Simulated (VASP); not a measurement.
Runs of VASP 6.6.1 on Pa. Symmetry: I4/mmm, No. 139, tetragonal system. The conventional cell has a = 3.925 Å, b = 3.925 Å, c = 3.238 Å, α = 90.00°, β = 90.00°, γ = 90.00°. Around Pa (site symmetry 4/mmm) lie 10 Pa at 3.21 to 3.24 Å. 

```csv
level,spin,cell,smearing,gap on the mesh (eV),pressure (GPa),moment (μB)
PBE,off,volume scaled by 1.02,fermi-dirac 0.05 eV,none,-2.4,-
PBE,off,volume scaled by 0.98,fermi-dirac 0.05 eV,none,1.5,-
BLYP,"collinear, zero start",volume scaled by 0.98,methfessel-paxton 0.01 eV,none,(b),0.00
BLYP,"collinear, zero start",volume scaled by 1.04,methfessel-paxton 0.01 eV,none,(a),0.00
BLYP,"collinear, zero start",as given,methfessel-paxton 0.01 eV,none,7.6,0.00
BLYP,"collinear, zero start",volume scaled by 0.96,methfessel-paxton 0.01 eV,none,12.6,0.00
```

Alike in all rows: task single point; potentials or basis VASP PAW PBE potentials, release 64 (Pa); k mesh 11 × 11 × 11; cutoff (eV) 520.

Q: Estimate the missing entries.

A: (a) 3.5; (b) 9.8.

Caveats: spin-orbit coupling is left out, which moves the levels of the heavy elements; the PAW data sets were made with another functional, which shifts forces and pressure a little (some runs).

A k mesh can miss the band edges, and the runs leave out spin-orbit coupling on Pa.

A gap of «none» marks a metal or a gap under the smearing width.

Wall time of the runs: PBE single point (2 runs), 22 to 69 s each on one MPI rank of AMD EPYC 9R45 (Zen 5); BLYP single point (4 runs), 52 to 96 s each on one MPI rank of Intel Xeon Platinum 8488C (Sapphire Rapids). Launch command: `mpirun -np 1 vasp_std > vasp.out`. This isn't a like-for-like benchmark. The hosts were shared with other jobs, which can slow a run.
